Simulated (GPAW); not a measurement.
Write an ASE script for GPAW 26.7.0 that does the following.

```
Task                : single point
Functional          : PBE
Potentials or basis : GPAW PAW data sets (gpaw-data 1.2.1)
Cutoff              : 800 eV
Basis               : pw
k mesh              : 9 × 9 × 9
Occupations         : gaussian, width 0.029 eV
Spin                : collinear spin, ferromagnetic start
Starting moments    : [5.0, 0.0] μB
Maxiter             : 150
```

Crystal: DyN.

```xyz
2
Lattice="0.0000 2.4525 2.4525 2.4525 0.0000 2.4525 2.4525 2.4525 0.0000" Properties=species:S:1:pos:R:3 pbc="T T T"
Dy    0.0000    0.0000    0.0000
N     2.4525    2.4525    2.4525
```

These files were run (other wordings do the same):

run.py

```python
from ase import Atoms
from ase.dft.bandgap import bandgap
from ase.io import write
from ase.units import Bohr, GPa
from gpaw import GPAW, PW
from gpaw.elf import elf_from_dft_calculation

atoms = Atoms(['Dy', 'N'],
              cell=[[0.0, 2.4525, 2.4525],
                    [2.4525, 0.0, 2.4525],
                    [2.4525, 2.4525, 0.0]],
              scaled_positions=[[0.0, 0.0, 0.0],
                                [0.5, 0.5, 0.5]],
              pbc=True)
atoms.set_initial_magnetic_moments([5.0, 0.0])

calc = GPAW(mode=PW(800),
            xc='PBE',
            kpts={'size': (9, 9, 9), 'gamma': True},
            occupations={'name': 'methfessel-paxton', 'order': 0, 'width': 0.028999999999999998},
            nbands=26,
            convergence={'density': 1e-05, 'energy': 1e-05},
            maxiter=150,
            txt='gpaw.txt')
atoms.calc = calc
energy = atoms.get_potential_energy()
forces = atoms.get_forces()
stress = atoms.get_stress()
calc.write('gs.gpw')
write('result.traj', atoms)
print(f'Energy: {energy:.6f} eV')
print('Forces (eV/A):')
print(forces.round(4))
print('Stress (GPa):', (stress / GPa).round(3))
print('Moments:', calc.get_magnetic_moments().round(3))
print('Fermi level:', round(calc.get_fermi_level(), 4), 'eV')
print(f'Gap: {bandgap(calc)[0]:.4f} eV, direct: {bandgap(calc, direct=True)[0]:.4f} eV')

# fields on the real-space grid
write('density.cube', atoms, data=calc.get_pseudo_density() * Bohr**3)
write('potential.cube', atoms, data=calc.get_electrostatic_potential())
write('spin.cube', atoms, data=(calc.get_pseudo_density(spin=0) - calc.get_pseudo_density(spin=1)) * Bohr**3)
write('elf.cube', atoms, data=elf_from_dft_calculation(calc).data)
```

Potentials or basis: GPAW PAW data sets (gpaw-data 1.2.1), pw.

Command:

```sh
$ OMP_NUM_THREADS=1 python run.py
```

Results of the run:

```json
{
  "Pressure": "-2.8 GPa",
  "Band gap on the k mesh": "none (metal or under the smearing width)",
  "Net moment": "5.02 μB per cell",
  "Site moments": "Dy +4.87; N +0.04 μB"
}
```

Caveat: one-centre terms of the f shell are cut off; the magnetic or orbital state may not be the lowest; spin-orbit coupling is left out, which moves the levels of the heavy elements; without U or exact exchange the f levels are misplaced, which can close gaps and shift moments and volumes.

Wall time 75 s on 1 thread of Arm Neoverse V2 (shared host), peak memory 0.23 GiB.
